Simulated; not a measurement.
**ZrSiTe: all-electron results**

```yaml
crystal:
  lattice:
    - [3.69740, 0.00000, 0.00000]
    - [0.00000, 3.69740, 0.00000]
    - [0.00000, 0.00000, 9.50800]
  atoms:
    - { symbol: Zr, position: [0.50000, 0.00000, 0.72380] }
    - { symbol: Zr, position: [0.00000, 0.50000, 0.27620] }
    - { symbol: Si, position: [0.00000, 0.00000, 0.50000] }
    - { symbol: Si, position: [0.50000, 0.50000, 0.50000] }
    - { symbol: Te, position: [0.50000, 0.00000, 0.13990] }
    - { symbol: Te, position: [0.00000, 0.50000, 0.86010] }
```

Atoms are numbered in the order listed.

The cell is a measured one (Crystallography Open Database entry 2009556); the temperature and pressure of the measurement aren't taken into account, and nothing was relaxed.

Spin–orbit coupling is left out, though it moves levels of the heavy atoms by tenths of an eV or more.

All numbers are computed: DFT, PBE, all-electron LAPW, scalar-relativistic; DFT, PBE, PAW with the program's default frozen-core files, scalar-relativistic.

For LAPW: a Γ-centred 9×9×4 k mesh, Fermi–Dirac smearing of 0.08 eV, basis error target 1 meV/atom, no spin polarisation. PAW takes a cutoff of 420 eV at this cell. The runs share mesh, smearing and spin set-up. Values come from LAPW unless marked.

```json
{"Pressure at this cell": "1.44 GPa", "Band gap": "none at this level of theory (metallic, semimetallic, or a small gap that the functional closes)", "Largest force": "0.111 eV/Å on Zr1", "Density of states at the Fermi level (0.2 eV bin)": "0.25 states/eV per cell", "Löwdin charges (with 0.28 e of the cell spilling out of the atomic basis, so their sizes and signs hang on that basis)": "Zr1 0.32, Si3 -0.11, Te5 -0.07 e", "Bader charges (from the PAW run)": "Zr1 +1.45, Si3 -0.60, Te5 -0.85 e", "Volume per atom": "21.66 Å³"}
```

Timing: of two timed runs behind this (inputs of 6 atoms), the shorter took 20 s of wall time and the longer 46 s, on 2 threads (processor not recorded). The program was a development build.
